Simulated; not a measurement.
Space group Pm-3m (No. 221). a = 3.900 Å, b = 3.900 Å, c = 3.900 Å, α = 90.00°, β = 90.00°, γ = 90.00°
```csv
atom,site,symmetry,x,y,z
Ca,1a,m-3m,0.0000,0.0000,0.0000
Tl,1b,m-3m,0.5000,0.5000,0.5000
```

Equation of state of this CaTl structure (not necessarily the ground state), with shape and atoms relaxed at each volume where symmetry leaves them free. It has no gap at any of these volumes. These are results of DFT PBE, scalar-relativistic, plane waves, PAW, not measurements.

Plane waves to 420 eV, a k mesh through Γ of 12×12×12 on the computed 2-atom cell and Gaussian smearing (0.10 eV); no spin polarisation.

```
V (Å³/atom) E − E(largest V) (meV/atom) P (GPa)
     26.096                        28.65     5.39
     26.986                         3.65     3.67
     27.876                       -12.60     2.24
     28.765                       -21.53     1.03
     29.655                       -24.31     0.02
     30.545                       -21.83    -0.85
     31.434                       -14.90    -1.58
     32.621                         0.00    -2.37
```

**Question.** Fit a third-order Birch–Murnaghan equation to E(V).

**Answer.** V0 = 29.65 Å³/atom, B0 = 31 GPa, B0' = 4.6.

Spin-orbit coupling is left out, which matters for the bands of heavy elements.

Wall times with 2 atoms in the input, where recorded: PBE single point (7 runs), 3.1 to 4 s each; PBE cell relaxation, 16 s. They ran on one thread of Arm Neoverse V2. Launch command: `dft run input.yaml --threads 1 --pin off --max-ram 2560MiB --backend cpu --events-out ev --progress --plain --runs-dir out`. This isn't a like-for-like benchmark. The hosts were shared, so the times are rough. The program was a development build.
